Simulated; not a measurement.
Crystal: ZrCu.

```
CELL_PARAMETERS angstrom
3.25266 0.00000 0.00000
0.00000 3.25266 0.00000
0.00000 0.00000 3.25266
ATOMIC_POSITIONS crystal
Zr 0.48869 0.48736 0.50222
Cu 0.99598 0.05965 0.00979
```

The cell comes from a database or a generator and needn't be the stable form of this composition.

The cell isn't the ideal one: atoms moved at random, drawn with an rms of 0.15 Å.

| Property | Result |
| --- | --- |
| Program | unnamed code |
| Task | relaxation of cell and atoms |
| Functional | LDA |
| Potentials or basis | all-electron LAPW, scalar-relativistic |
| Basis error allowed | 0.001 eV/atom |
| k mesh | 8 × 8 × 8 |
| Occupations | methfessel-paxton, width 0.1 eV |
| Spin | no spin polarisation |

At the start: volume 17.21 Å³/atom.

Problem. How do energy, volume and symmetry change on relaxing?

Solution. Over 11 steps the energy falls by 59.4 meV/atom and the volume is 16.26 Å³/atom (-5.5 %); space group P4/mmm (No. 123, to 0.05 Å).

Step by step:
| step | energy change (eV) | largest force (eV/Å) | volume (Å³) |
| --- | --- | --- | --- |
| 1 | 0.0000 | 0.6544 | 34.41 |
| 2 | -0.0349 | 0.0193 | 30.22 |
| 3 | -0.1132 | 0.1490 | 32.75 |
| 4 | -0.1166 | 0.0532 | 32.54 |
| 5 | -0.1171 | 0.0023 | 32.52 |
| 6 | -0.1171 | 0.0021 | 32.53 |
| 7 | -0.1183 | 0.0198 | 32.60 |
| 8 | -0.1187 | 0.0006 | 32.50 |
| 9 | -0.1188 | 0.0002 | 32.51 |
| 10 | -0.1188 | 0.0000 | 32.52 |
| 11 | -0.1188 | 0.0000 | 32.52 |

Final structure:
```
CELL_PARAMETERS angstrom
3.24637 0.00000 0.00000
0.00000 3.08550 0.00000
0.00000 0.00000 3.24633
ATOMIC_POSITIONS crystal
Zr 0.49234 0.52351 0.50601
Cu 0.99234 0.02351 0.00601
```

Cost: the LDA cell relaxation behind this (2 atoms in its input) took 15 min on one thread of Intel Xeon at 2.7 GHz, with a peak memory of 0.81 GiB. Launch command: `dft run input.yaml --threads 1 --pin off --max-ram 3072MiB --backend cpu --events-out ev --progress --plain --runs-dir out`. The host was shared with other jobs. The program was a development build.
